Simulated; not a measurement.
**Compressing ScF3: a fit and a missing row**

ScF3, Pm-3m, a = 4.031 Å. The structure is a COD entry; whether it is the stable form wasn't checked. The program: r2SCAN, PAW, 500 eV, Γ-centred 6×6×6 mesh on 4 atoms, Gaussian smearing 0.02 eV; no spin polarisation. Shape and atoms are relaxed at each volume; pressure is positive in compression.

```
V (Å³/atom) P (GPa)
     15.389        ?
     15.881     3.17
     16.372    -0.03
     16.863    -2.75
     17.354    -5.07
```

Take V0 = 16.372 Å³/atom, count pressures from its P0 = -0.03 GPa, fit the third-order Birch–Murnaghan form to the other rows, and predict the missing pressure.

With the Eulerian strain f = ½[(V0/V)^(2/3) − 1] and y = (P − P0)/[3f(1 + 2f)^(5/2)], the form is the line y = B0 + 1.5 B0 (B0′ − 4) f. Rows (f, y): 0.01025, 98.9; -0.00975, 97.7; -0.01904, 97.2. Means f = -0.006180, y = 97.933; Σ(Δf)² = 0.0004481, ΣΔfΔy = 0.02615; the slope is their ratio. y = 98.29 + 58.35 f GPa, so B0 = 98.3 GPa and B0′ = 4 + 2 × (58.35)/(3 × 98.29) = 4.40. At V = 15.389, f = 0.02107, y = 99.52 and P = 6.94 GPa. The run gave 6.94 GPa, the same to the digits shown. The form still works here, 33 % of the fitted range beyond its end.

Wall time of the runs with 4 atoms in the input, where recorded: r2SCAN fixed-volume relaxation (4 runs), 22 to 27 s each; r2SCAN cell relaxation, 45 s. They ran on one thread of Arm Neoverse V1. This isn't a like-for-like benchmark. The hosts were shared, so the times are rough. The program was a development build.
